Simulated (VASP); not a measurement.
Write the native input for VASP 6.6.1 that does the following.

| Item | Value |
| --- | --- |
| Task | relaxation of cell and atoms |
| Functional | revPBE |
| Dispersion | D2 |
| Potentials or basis | VASP PAW PBE potentials, release 64 (Al, O) |
| Cutoff | 600 eV |
| k mesh | 5 × 5 × 5 |
| Occupations | fermi-dirac, width 0.05 eV |
| Spin | no spin polarisation |
| Further INCAR settings | ALGO = Normal; EDIFF = 1e-07; IBRION = 2; EDIFFG = -0.01; NSW = 40; ISIF = 3 |

The structure of Al2O3 lies in POSCAR:

```
Al2O3
1.0
    2.3988000139      1.3849478338      4.4627087000
   -2.3988000139      1.3849478338      4.4627087000
    0.0000000000     -2.7698956675      4.4627087000
Al O
4 6
Direct
    0.6931981500      0.6931981500      0.6931981500
    0.3068018500      0.3068018500      0.3068018500
    0.5000000000      0.5000000000      0.5000000000
    0.0000000000      0.0000000000      0.0000000000
    0.1079725200      0.3960377100      0.7203614700
    0.2796385300      0.8920274800      0.6039622900
    0.6039622900      0.2796385300      0.8920274800
    0.3960377100      0.7203614700      0.1079725200
    0.7203614700      0.1079725200      0.3960377100
    0.8920274800      0.6039622900      0.2796385300
```

Measurements of this composition are mostly on another form, of space group No. 167.

One way to write it, as run:

INCAR

```
  PREC = Accurate
  ENCUT = 600
  EDIFF = 1E-7
  ISMEAR = -1
  SIGMA = 0.05
  LREAL = F
  LASPH = T
  NELM = 100
  ALGO = Normal
  ISIF = 3
  LWAVE = F
  LCHARG = F
  GGA = RE
  IVDW = 1
  IBRION = 2
  NSW = 40
  EDIFFG = -0.01
```

KPOINTS

```
Automatic mesh
0
Gamma
  5 5 5
```

Potentials or basis: VASP PAW PBE potentials, release 64 (Al, O).

Run with:

```bash
$ cat potpaw_PBE.64/Al/POTCAR potpaw_PBE.64/O/POTCAR > POTCAR
$ mpirun -np 1 vasp_std > vasp.out
```

Results of the run:

- Relaxed volume: 9.01 Å³/atom
- Relaxed cell: a = 5.252 Å, b = 5.252 Å, c = 5.252 Å, α = 54.81°, β = 54.81°, γ = 54.81°
- Space group after relaxing (to 0.05 Å): R-3 (No. 148)
- Energy gained by relaxing: 5.4 meV/atom
- Ionic steps: 8
- Pressure after relaxing: 0.1 GPa
- Largest force after relaxing: 0.010 eV/Å
- Band gap on the k mesh: 5.86 eV, direct
- Dispersion energy per atom: -0.359 eV

Caveat: the PAW data sets were made with another functional, which shifts forces and pressure a little.

It took 4.6 min on 1 thread of AMD EPYC 9R45 96-Core Processor (Zen 5), on a shared host, peak memory 0.25 GiB.
